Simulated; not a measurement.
# 47Ti nuclear quadrupole resonance in Ti₅Ge₃

Cell: a Materials Project structure (computed, not necessarily an observed phase), atoms as given.

Space group P6_3/mcm (No. 193); a = 7.5496, c = 5.1989 Å, γ = 120.00°.

| site | Wyckoff | site symmetry | x | y | z |
| --- | --- | --- | --- | --- | --- |
| Ti1 | 6g | m2m | 0.0000 | 0.7492 | 0.7500 |
| Ti4 | 4d | 3.2 | 0.3333 | 0.6667 | 0.5000 |
| Ge | 6g | m2m | 0.6107 | 0.6107 | 0.7500 |

One atom of each set is listed.

Method: Kohn–Sham DFT, r2SCAN, plane waves and PAW (field gradients read without the response of the frozen cores, which leaves them typically 4 to 6 % off), scalar-relativistic, 500 eV cutoff, Γ-centred 5×5×7 k-points, Fermi–Dirac smearing 0.05 eV.

47Ti: I = 5/2, Q = 302.0 mb (year-2017 value). Static lattice, zero field.

Sites with a gradient: Ti1 (6 atoms; 5 Ge at 2.58–2.80 Å, 10 Ti at 3.16–3.28 Å); Ti4 (4 atoms; 8 Ti at 2.60–3.16 Å, 6 Ge at 2.67 Å).

(1) The simulated spectrum has lines at 1.64, 3.29, 4.01, 7.86 MHz. Sort them into the sets that belong together, and say which site each set most likely comes from.

Results:

(1) For I = 5/2 and η = 0 the lines are 3|C_Q|/20 and twice that; η pulls their ratio below 2. Ti1: 4.01, 7.86 MHz (|C_Q| = 26.3 MHz, η = 0.12). Ti4: 1.64, 3.29 MHz (|C_Q| = 11.0 MHz, η = 0.00).

The sites follow from the calculation. An axis of threefold or higher order runs through Ti4, so V_zz lies along it and η is zero.

With no gap above 0.1 eV, as in a metal, the gradients converge slowly in k; expect changes of a tenth or more on a denser mesh.

Hardware: 1 thread of Intel Xeon Platinum 8488C (Sapphire Rapids) (x86_64; 8 cores open to the job, memory cap 3.0 GiB, no GPU), a shared host with a load of 0.4 a core. Wall time 68 s, CPU time 68 s, peak memory 1.5 GiB.
